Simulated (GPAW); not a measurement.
ZrPbO3:

```
CELL_PARAMETERS angstrom
4.20893 0.00000 0.00000
0.00000 4.20893 0.00000
0.00000 0.00000 4.20893
ATOMIC_POSITIONS crystal
Pb 0.50000 0.50000 0.50000
Zr 0.00000 0.00000 0.00000
O 0.00000 0.50000 0.00000
O 0.00000 0.00000 0.50000
O 0.50000 0.00000 0.00000
```

The cell is a database's computed one.

| Quantity | Value |
| --- | --- |
| Program | GPAW 26.7.0 |
| Task | relaxation of cell and atoms |
| Functional | PBEsol |
| Dispersion | D4 |
| Potentials or basis | PAW data sets generated in the run's folder for this functional |
| Cutoff | 800 eV |
| Basis | pw |
| k mesh | 6 × 6 × 6 |
| Occupations | fermi-dirac, width 0.05 eV |
| Spin | no spin polarisation |

At the start: pressure -8.5 GPa; volume 14.91 Å³/atom.

**Question.** How do energy, volume and symmetry change on relaxing?

**Answer.** Over 5 steps the energy falls by 29.0 meV/atom and the volume is 13.98 Å³/atom (-6.3 %); space group Pm-3m (No. 221, to 0.05 Å).

Step by step:
```csv
step,energy change (eV),largest force (eV/Å),pressure (GPa),volume (Å³)
1,0.0000,0.0000,-8.52,74.56
2,-0.0264,0.0000,-8.41,74.06
3,0.0097,0.0000,12.25,65.68
4,-0.1440,0.0000,-1.01,70.28
5,-0.1450,0.0000,-0.07,69.90
```

Final structure:
```cif
data_structure
_symmetry_space_group_name_H-M 'P 1'
_symmetry_Int_Tables_number 1
_cell_length_a 4.1192
_cell_length_b 4.1192
_cell_length_c 4.1192
_cell_angle_alpha 90.000
_cell_angle_beta 90.000
_cell_angle_gamma 90.000
_cell_volume 69.90
loop_
_atom_site_label
_atom_site_type_symbol
_atom_site_fract_x
_atom_site_fract_y
_atom_site_fract_z
_atom_site_occupancy
Pb1 Pb 0.50000 0.50000 0.50000 1
Zr1 Zr 0.00000 0.00000 0.00000 1
O1 O 0.00000 0.50000 0.00000 1
O2 O 0.00000 0.00000 0.50000 1
O3 O 0.50000 0.00000 0.00000 1
```

Caveat: the real-space grid changes only in steps as the cell moves.

Run time: the PBEsol+D4 cell relaxation behind this (5 atoms in its input) took 4.5 min (wall time) on one thread of Arm Neoverse V1. The host was shared with other jobs.
